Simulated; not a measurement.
## Relaxation: BaH2

The input file (plane waves):

```yaml
crystal:
  lattice:
    - [6.881753, 0.0, 0.0]
    - [0.0, 4.223078, 0.0]
    - [0.0, 0.0, 7.96184]
  atoms:
    - { symbol: H, position: [0.043, 0.25, 0.174] }
    - { symbol: H, position: [0.457, 0.75, 0.674] }
    - { symbol: H, position: [0.543, 0.25, 0.326] }
    - { symbol: H, position: [0.957, 0.75, 0.826] }
    - { symbol: Ba, position: [0.26029, 0.25, 0.88863] }
    - { symbol: Ba, position: [0.23971, 0.75, 0.38863] }
    - { symbol: Ba, position: [0.76029, 0.25, 0.61137] }
    - { symbol: Ba, position: [0.73971, 0.75, 0.11137] }
    - { symbol: H, position: [0.646, 0.25, 0.9135] }
    - { symbol: H, position: [0.854, 0.75, 0.4135] }
    - { symbol: H, position: [0.146, 0.25, 0.5865] }
    - { symbol: H, position: [0.354, 0.75, 0.0865] }
  symmetry: { tolerance: 0.0003 }
kpoints:
  mp_grid: { grid: [4, 4, 4], shift: [0, 0, 0] }
magnetization:
  spin_polarized: false
scf:
  occupations: { method: fermi_dirac }
  lower_state_search: "off"
hamiltonian:
  pseudopotentials: { kind: paw }
  xc: pbe
basis:
  ecutwfc: 420
  fft_grid_basis: typed
relax:
  max_steps: 60
  cell: { p_target: 0.0 }
output:
  forces: true
  stress: true
  eigenvalues: true
  bader: true
  populations: true
  elf: true
  write_potential: true
  volumetric_format: npy
  dos:
    e_range: [-12, 8]
    de: 0.05
    projected: { site_lists: { Ba: [Ba], H: [H] } }
checkpoint:
  read: saved_state
```

Launch command:

```bash
dft run input.yaml --threads 2 --pin off --max-ram 2560MiB --backend cpu --events-out ev --progress --plain --runs-dir out
```

Origin of the cell: a database entry, scaled a little.

The smearing width isn't typed, so it takes its default of 0.1 eV.

The saved state is a converged single point of the same cell.

Steps («new basis» is an SCF on plane waves selected anew at the same cell):

```tsv
step	ΔF (meV/atom)	max force component (eV/Å)	P (GPa)	volume (Å³)	SCF iterations	step was
1	0.0	0.286	-0.93	231.39	4	accepted
2	-7.6	0.207	0.58	219.22	6	accepted
3	-10.9	0.030	-0.13	223.41	5	accepted
4	-11.0	0.023	-0.02	222.83	5	accepted
5	-11.2	0.002	0.00	222.51	5	accepted
6	-10.9	0.002	-0.01	222.51	4	new basis
```

The starting structure.

Space group Pnma (No. 62); the run's cell has a = 6.882 Å, b = 4.223 Å, c = 7.962 Å, α = 90.00°, β = 90.00°, γ = 90.00°. Shortest distances: Ba–H 2.53 Å, H–H 3.09 Å.

The relaxed structure.

Space group Pnma (No. 62); the run's cell has a = 6.823 Å, b = 4.157 Å, c = 7.845 Å, α = 90.00°, β = 90.00°, γ = 90.00°. Shortest distances: Ba–H 2.60 Å, H–H 3.08 Å.

```xyz
12
Lattice="6.8232 0.0000 0.0000 0.0000 4.1566 0.0000 0.0000 0.0000 7.8455" Properties=species:S:1:pos:R:3 pbc="T T T"
H     0.1935    1.0391    1.4180
H     3.2181    3.1174    5.3407
H     3.6051    1.0391    2.5048
H     6.6297    3.1174    6.4275
Ba    1.7809    1.0391    6.9651
Ba    1.6307    3.1174    3.0424
Ba    5.1925    1.0391    4.8031
Ba    5.0423    3.1174    0.8804
H     4.4001    1.0391    7.2823
H     5.8347    3.1174    3.3595
H     0.9885    1.0391    4.4860
H     2.4231    3.1174    0.5632
```

| Item | Value |
| --- | --- |
| Free energy lowered by | 10.9 meV/atom |
| Volume change | -3.84 % |
| Final pressure | -0.01 GPa |
| Relaxation steps listed | 6 |
| Formation energy (elements under the same functional, gases as molecules, uncorrected) | -0.511 eV/atom |

Caveats: the relaxation held the start's symmetry, so the end may be a saddle point.

Time: 2.1 min on 2 threads of Arm Neoverse N1, on a shared host, peak memory 0.62 GiB, from a saved density.
